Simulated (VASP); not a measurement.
Crystal: TaBiO4.

```
Ta Bi O
1.0
     1.96228   -7.53123    0.00000
     1.96228    7.53123    0.00000
     0.00000    0.00000    5.63484
Ta Bi O
2 2 8
Direct
  0.91810 0.08190 0.25000
  0.08190 0.91810 0.75000
  0.68170 0.31830 0.25000
  0.31830 0.68170 0.75000
  0.00000 0.00000 0.00000
  0.00000 0.00000 0.50000
  0.38950 0.61050 0.25000
  0.61050 0.38950 0.75000
  0.82370 0.17630 0.48700
  0.17630 0.82370 0.98700
  0.17630 0.82370 0.51300
  0.82370 0.17630 0.01300
```

| Quantity | Value |
| --- | --- |
| Program | VASP 6.6.1 |
| Task | relaxation of cell and atoms |
| Functional | PBE |
| Potentials or basis | VASP PAW PBE potentials, release 64 (Ta_pv, Bi_d, O) |
| Cutoff | 520 eV |
| k mesh | 7 × 7 × 5 |
| Occupations | gaussian, width 0.1 eV |
| Spin | no spin polarisation |

At the start: pressure 10.2 GPa; volume 13.88 Å³/atom.

Question: Where does the relaxation end?

Answer: Over 25 steps the energy falls by 168.3 meV/atom and the volume is 14.60 Å³/atom (+5.2 %); space group Cmcm (No. 63, to 0.05 Å).

The path:
```tsv
step	energy change (eV)	largest force (eV/Å)	pressure (GPa)	volume (Å³)
1	0.0000	3.2846	10.22	166.55
2	-0.3529	1.3160	-14.37	188.57
3	-1.2224	1.4056	-5.67	177.73
4	-1.6372	1.1051	2.07	170.12
5	-1.6373	1.1341	2.22	169.96
6	-1.8913	0.5902	3.02	169.35
7	-1.8960	0.4532	2.82	169.43
8	-1.9391	0.4048	-2.16	174.53
9	-1.9473	0.3112	-0.80	173.05
10	-1.9747	0.3504	-0.05	172.97
11	-1.9838	0.5262	0.71	172.89
12	-2.0000	0.1946	0.25	173.69
13	-2.0017	0.2045	0.05	174.05
14	-2.0094	0.1392	-0.10	174.42
15	-2.0134	0.1503	-0.31	174.95
16	-2.0186	0.0447	0.18	174.76
17	-2.0187	0.0374	0.29	174.73
18	-2.0194	0.0203	-0.15	175.20
19	-2.0194	0.0200	-0.13	175.16
20	-2.0199	0.0208	-0.03	175.13
21	-2.0199	0.0403	0.01	175.11
22	-2.0200	0.0244	0.02	175.12
23	-2.0200	0.0169	0.02	175.12
24	-2.0200	0.0187	0.02	175.12
25	-2.0200	0.0098	0.01	175.15
```

Final structure:
```xyz
12
Lattice="1.9727 -7.7946 0.0000 1.9727 7.7946 0.0000 0.0000 0.0000 5.6954" Properties=species:S:1:pos:R:3 pbc="T T T"
Ta    1.9727   -6.4911    1.4239
Ta    1.9727    6.4911    4.2716
Bi    1.9727   -3.0631    1.4239
Bi    1.9727    3.0631    4.2716
O     0.0000    0.0000    5.6954
O     0.0000    0.0000    2.8477
O     1.9727    1.4633    1.4239
O     1.9727   -1.4633    4.2716
O     1.9727   -4.8873    2.7772
O     1.9727    4.8873    5.6249
O     1.9727    4.8873    2.9182
O     1.9727   -4.8873    0.0705
```

The PBE cell relaxation behind this (12 atoms in its input) took 42 min of wall time on 4 MPI ranks of Intel Xeon Platinum 8488C (Sapphire Rapids). Command: `mpirun -np 4 vasp_std > vasp.out`. The host was shared with other jobs, which can slow a run.
